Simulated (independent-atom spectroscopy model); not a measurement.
Line intensities are computed for a thin foil, without absorption or detector efficiency. Only a fixed set of main lines is modelled (Kα, Kβ; from Sc Lℓ, Lη, Lα, Lβ1-4,6,15, Lγ1-3; from Gd Mα and Mβ, which are rough), and Siegbahn partners within 80 eV are merged at their weighted mean. Lines under 0.5 % are left out. Conditions: 60 keV beam, spectrum up to 20 keV.

Question: Which composition gives this spectrum?

| energy (keV) | relative intensity |
| --- | --- |
| 0.277 | 15.5 |
| 0.677 | 67.3 |
| 1.740 | 31.2 |
| 1.836 | 0.87 |
| 2.622 | 100.0 |
| 2.816 | 8.1 |

In this model the signal per atom, relative to the largest, is 0.466 for the peak at 0.277, 0.673 for the peak at 0.677, 0.937 for the peak at 1.740, 1.00 for the peak at 2.622.

A. Si₂C₃Cl₃F₄
B. Si₂C₃Cl₄F₄
C. SiCCl₃F₃
D. Si₂C₂Cl₃F₂

Answer: C. Assignments: 0.277 C Kα1,2, 0.677 F Kα1,2, 1.740 Si Kα1,2, 1.836 Si Kβ1,3, 2.622 Cl Kα1,2, 2.816 Cl Kβ1,3. Intensity over signal per atom gives C 15.5/0.466 ≈ 33, F 67.3/0.673 ≈ 100, Si 31.2/0.937 ≈ 33, Cl 100.0/1.00 ≈ 100, in the ratio 1 : 3 : 1 : 3.
